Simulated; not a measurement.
The system is WSeS, a slab with vacuum.

```
CELL_PARAMETERS angstrom
3.24783 0.00000 0.00000
-1.62392 2.81270 0.00000
0.00000 0.00000 22.77338
ATOMIC_POSITIONS crystal
W 0.33333 0.66667 0.45132
W 0.00000 0.00000 0.15055
Se 0.00000 0.00000 0.37720
Se 0.00000 0.00000 0.52538
S 0.33333 0.66667 0.21810
S 0.33333 0.66667 0.08305
```

| Property | Result |
| --- | --- |
| Program | unnamed code |
| Task | single point |
| Functional | PBEsol |
| Potentials or basis | built-in PAW |
| Cutoff | 420 eV (not typed: the program's choice for these potentials) |
| k mesh | 9 × 9 × 2 |
| Occupations | fermi-dirac, width 0.05 eV |
| Spin | no spin polarisation |

On this cell: largest force 0.124 eV/Å; band gap on the k mesh 0.79 eV, direct.

The same run follows on a disturbed copy (atoms moved at random, drawn with an rms of 0.05 Å):

```
CELL_PARAMETERS angstrom
3.24783 0.00000 0.00000
-1.62392 2.81270 0.00000
0.00000 0.00000 22.77338
ATOMIC_POSITIONS crystal
W 0.33469 0.66485 0.45055
W 0.00620 0.99962 0.15383
Se 0.98331 0.98167 0.37902
Se 0.99294 0.00144 0.52426
S 0.34214 0.69113 0.21603
S 0.32038 0.65167 0.08342
```

**Question.** What does the disturbed cell give?

**Answer.** The energy moves by +41.2 meV/atom; largest force 3.171 eV/Å; band gap on the k mesh 0.61 eV, indirect (least direct gap 0.64 eV).

Forces on the atoms (eV/Å):
```
W   -0.671 -0.404  0.825
W   -0.763  0.503 -3.037
Se   0.365  0.469 -0.993
Se   0.307 -0.062  0.140
S    0.464 -0.834  2.170
S    0.298  0.330  0.895
```

Stress tensor (GPa, compression positive):
```
-0.15  0.02  0.08
 0.02 -1.08 -1.98
 0.08 -1.98  2.54
```

Caveats: odd divisions of the mesh miss points on the zone boundary, where band edges often lie, so the gap on the mesh can be too wide; spin-orbit coupling is left out, which moves the levels of the heavy elements; the PAW data sets come from PBE, with cores solved anew for the run's functional, which leaves a small shift of forces and pressure.

A k mesh can miss the band edges.

Time and hardware: of two timed runs behind this (PBEsol single point; inputs of 6 atoms), the shorter took 13 s of wall time and the longer 42 s, on one thread of Intel Xeon at 2.3 GHz. Launch command: `dft run input.yaml --threads 1 --pin off --max-ram 3584MiB --backend cpu --events-out ev --progress --plain --runs-dir out`. The hosts were shared, so the times are rough. The program was a development build.
